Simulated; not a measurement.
Slab: MoSeS, a slab with vacuum.

```
Mo Se S
1.0
     3.24981    0.00000    0.00000
    -1.62490    2.81442    0.00000
     0.00000    0.00000   22.18204
Mo Se S
2 2 2
Direct
  0.66667 0.33333 0.45028
  0.33333 0.66667 0.15159
  0.33333 0.66667 0.37457
  0.33333 0.66667 0.52594
  0.66667 0.33333 0.22068
  0.66667 0.33333 0.08254
```

Base run:

```yaml
Program: an electronic-structure code
Functional: PBEsol
Potentials_or_basis: built-in PAW
Cutoff: "420 eV (not typed: the program's choice for these potentials)"
k_mesh: 9 × 9 × 2
Occupations: fermi-dirac, width 0.05 eV
Spin: no spin polarisation
Hubbard_terms: Mo d U = 6 eV
```

Its results: band gap on the k mesh 0.19 eV, direct; largest force 0.209 eV/Å.

Task: The run is repeated on the same cell with these changes: hubbard terms from Mo d U = 6 eV to Mo d U = 1 eV. What comes out?

Result: Band gap on the k mesh 0.66 eV, direct; largest force 0.175 eV/Å.

Caveats: the PAW data sets come from PBE, with cores solved anew for the run's functional, which leaves a small shift of forces and pressure.

Cost: of two timed runs behind this (PBEsol+U band structure; inputs of 6 atoms), the shorter needed 53 s of wall time and the longer 57 s, on 2 threads of Arm Neoverse V2. The hosts were shared, so the times are rough. The program was a development build.
